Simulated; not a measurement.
Write the native input for the program that does the following.

| Property | Result |
| --- | --- |
| Task | band structure |
| Functional | RPBE |
| Potentials or basis | built-in PAW |
| Cutoff | 420 eV (not typed: the program's choice for these potentials) |
| k mesh | 6 × 6 × 4 |
| Occupations | fermi-dirac, width 0.05 eV |
| Spin | no spin polarisation |
| Path | [["G", "X", "M", "G", "Z", "R", "A", "Z"], ["X", "R"], ["M", "A"]] |
| Points for each segment of the path | 10 |

The system is SiO2 (Cristobalite).

```xyz
12
Lattice="4.9820 0.0000 0.0000 0.0000 4.9820 0.0000 0.0000 0.0000 6.9630" Properties=species:S:1:pos:R:3 pbc="T T T"
Si    3.9805    1.0015    5.2222
Si    3.4925    3.4925    3.4815
Si    1.0015    3.9805    1.7408
Si    1.4895    1.4895    0.0000
O     0.5155    1.1951    5.7227
O     1.2959    3.0065    0.5004
O     4.4665    3.7869    2.2412
O     3.6861    1.9755    3.9819
O     3.0065    1.2959    6.4626
O     3.7869    4.4665    4.7218
O     1.9755    3.6861    2.9811
O     1.1951    0.5155    1.2403
```

The input as run:

input.yaml

```yaml
crystal:
  lattice:
    - [4.982, 0.0, 0.0]
    - [0.0, 4.982, 0.0]
    - [0.0, 0.0, 6.963]
  atoms:
    - { symbol: Si, position: [0.79897, 0.20103, 0.75] }
    - { symbol: Si, position: [0.70103, 0.70103, 0.5] }
    - { symbol: Si, position: [0.20103, 0.79897, 0.25] }
    - { symbol: Si, position: [0.29897, 0.29897, 0.0] }
    - { symbol: O, position: [0.10347, 0.23989, 0.82187] }
    - { symbol: O, position: [0.26011, 0.60347, 0.07187] }
    - { symbol: O, position: [0.89653, 0.76011, 0.32187] }
    - { symbol: O, position: [0.73989, 0.39653, 0.57187] }
    - { symbol: O, position: [0.60347, 0.26011, 0.92813] }
    - { symbol: O, position: [0.76011, 0.89653, 0.67813] }
    - { symbol: O, position: [0.39653, 0.73989, 0.42813] }
    - { symbol: O, position: [0.23989, 0.10347, 0.17813] }
hamiltonian:
  xc: rpbe
  pseudopotentials: { kind: paw }
kpoints:
  mp_grid: { grid: [6, 6, 4] }
  band_path:
    path:
      - [[0.0, 0.0, 0.0], [0.0, 0.5, 0.0], [0.5, 0.5, 0.0], [0.0, 0.0, 0.0], [0.0, 0.0, 0.5], [0.0, 0.5, 0.5], [0.5, 0.5, 0.5], [0.0, 0.0, 0.5]]
      - [[0.0, 0.5, 0.0], [0.0, 0.5, 0.5]]
      - [[0.5, 0.5, 0.0], [0.5, 0.5, 0.5]]
    npoints: 10
scf:
  occupations: { method: fermi_dirac, width: 0.05 }
  n_extra_bands: 30
output:
  forces: true
  stress: true
  eigenvalues: true
  fatbands: false
```

Potentials or basis: built-in PAW.

Command:

```sh
$ dft run input.yaml --threads 4 --pin off --max-ram 11264MiB --backend cpu --events-out ev --progress --plain --runs-dir out
```

It gave:

- Pressure: 9.1 GPa
- Largest force: 0.545 eV/Å
- Band gap on the k mesh: 5.97 eV, direct
- Band gap along the path: 5.97 eV, direct

Caveat: the pressure holds a Pulay correction of +0.5 GPa for the finite cutoff; the cell was measured hot, at 340 K; the PAW data sets come from PBE, with cores solved anew for the run's functional, which leaves a small shift of forces and pressure.

Run time: 22 s on 4 threads of Intel(R) Xeon(R) Platinum 8259CL CPU @ 2.50GHz (Skylake/Cascade Lake), with other jobs on the host, peak memory 0.89 GiB.
